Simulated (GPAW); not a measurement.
Runs of GPAW 26.7.0 on CrSBr. It takes space group Pmmn (No. 59, orthorhombic). Conventional cell: a = 3.540 Å, b = 4.755 Å, c = 8.394 Å, α = 90.00°, β = 90.00°, γ = 90.00°. Br (site symmetry mm2) has 2 Cr at 2.51 Å as nearest neighbours. Around Cr (site symmetry mm2) lie 4 S at 2.39 to 2.42 Å and 2 Br at 2.51 Å. S (site symmetry mm2) has 4 Cr at 2.39 to 2.42 Å as nearest neighbours. The cell is a database's computed one.

```csv
level,U,gap on the mesh (eV),pressure (GPa),moment (μB),largest force (eV/Å)
PBE+U,Cr d U = 2 eV,(c),(b),6.00,0.22
PBE+U,Cr d U = 3 eV,0.90,(d),6.00,0.35
PBE,-,0.38,(a),6.00,0.10
PBE+U,Cr d U = 4 eV,0.98,4.3,6.00,0.48
```

Alike in all rows: task single point; potentials or basis GPAW PAW data sets (gpaw-data 1.2.1), pw; spin collinear, ferromagnetic start; cell as given; k mesh 6 × 5 × 3; cutoff (eV) 600; smearing fermi-dirac 0.05 eV.

Problem. Fill in the values left out.

Solution. (a) 0.4; (b) 2.4; (c) 0.84; (d) 3.3.

Caveats: an odd mesh through Γ misses points on the zone boundary, where band edges often lie; only a ferromagnetic start was run, and an antiferromagnetic order may lie lower in energy.

A k mesh can miss the band edges, and the runs leave out spin-orbit coupling on Br.

Wall time of the runs with 6 atoms in the input: PBE single point, 3.6 min; PBE+U single point (3 runs), 3.7 to 4.1 min each. They ran on one thread of Arm Neoverse V1. Each time covers all that its run computed. The hosts were shared with other jobs.
